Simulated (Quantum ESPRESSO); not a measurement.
## Ti: equation of state with LDA

Crystal: Ti.

```
Ti
1.0
    -1.64100    1.64100    1.64100
     1.64100   -1.64100    1.64100
     1.64100    1.64100   -1.64100
Ti
1
Direct
  0.00000 0.00000 0.00000
```

This isn't the form of Ti at room conditions, which is hcp.

```
Program             : Quantum ESPRESSO 7.5
Task                : equation of state
Functional          : LDA
Potentials or basis : PseudoDojo 0.4.1 SR LDA standard
Cutoff              : 1143 eV
Density cutoff      : 4572 eV
k mesh              : 11 × 11 × 11
Occupations         : fermi-dirac, width 0.05 eV
Spin                : no spin polarisation
```

```
Equilibrium volume : 15.87 Å³/atom (rough: see the caveat)
Bulk modulus       : 122 GPa (rough)
```

Energy against volume, from the lowest point:
```
volume (Å³/atom)  energy (meV/atom)
          16.616               0.00
          16.969              13.72
          17.323              31.83
          17.676              53.89
          18.030              79.53
          18.383             108.40
          18.737             140.19
```

All runs of the series together: 47 s on 1 thread of Intel(R) Xeon(R) Platinum 8488C (Sapphire Rapids), with other jobs on the host.

Caveat: the minimum lies near or beyond the end of the volumes run.
